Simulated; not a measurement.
Runs of the program on Al2Au. Symmetry: Fm-3m, No. 225, cubic system. The conventional cell has a = 6.000 Å, b = 6.000 Å, c = 6.000 Å, α = 90.00°, β = 90.00°, γ = 90.00°. Au (site symmetry m-3m) has 8 Al at 2.60 Å as nearest neighbours. Al (site symmetry -43m) has 4 Au at 2.60 Å as nearest neighbours.

```csv
level,cell,cutoff (eV),target pressure (GPa),gap on the mesh (eV),pressure (GPa),relaxed volume (Å³/atom)
revPBE,relaxed,420,-,none,0.0,(a)
r2SCAN,relaxed,500,-,none,0.0,18.07
PBEsol,relaxed,420,-,none,0.0,18.01
PBEsol,relaxed to 30 GPa,420,30,none,30.0,-
BLYP,relaxed,420,-,none,0.0,19.30
```

Alike in all rows: task relaxation of cell and atoms; potentials or basis built-in PAW; no spin polarisation; k mesh 8 × 8 × 8; smearing fermi-dirac 0.05 eV.

Problem. Fill in the values left out.

Solution. (a) 18.81.

Caveats: the plane-wave basis is chosen anew once the cell has moved, so the energies of steps on either side of that aren't comparable; the PAW data sets come from PBE, with cores solved anew for the run's functional, which leaves a small shift of forces and pressure; the volume moved by over 15 % (some runs).

A k mesh can miss the band edges, and the runs leave out spin-orbit coupling on Au.

A gap of «none» marks a metal or a gap under the smearing width.

Runs at the PBE level aren't shown here.

Wall-clock times with 3 atoms in the input: PBEsol cell relaxation (2 runs), 2.5 to 4.5 s each; revPBE cell relaxation, 4.6 s; BLYP cell relaxation, 4.7 s; r2SCAN cell relaxation, 11 s. They ran on 2 threads of Arm Neoverse V2. Each time covers all that its run computed. The hosts were shared with other jobs. The program was a development build.
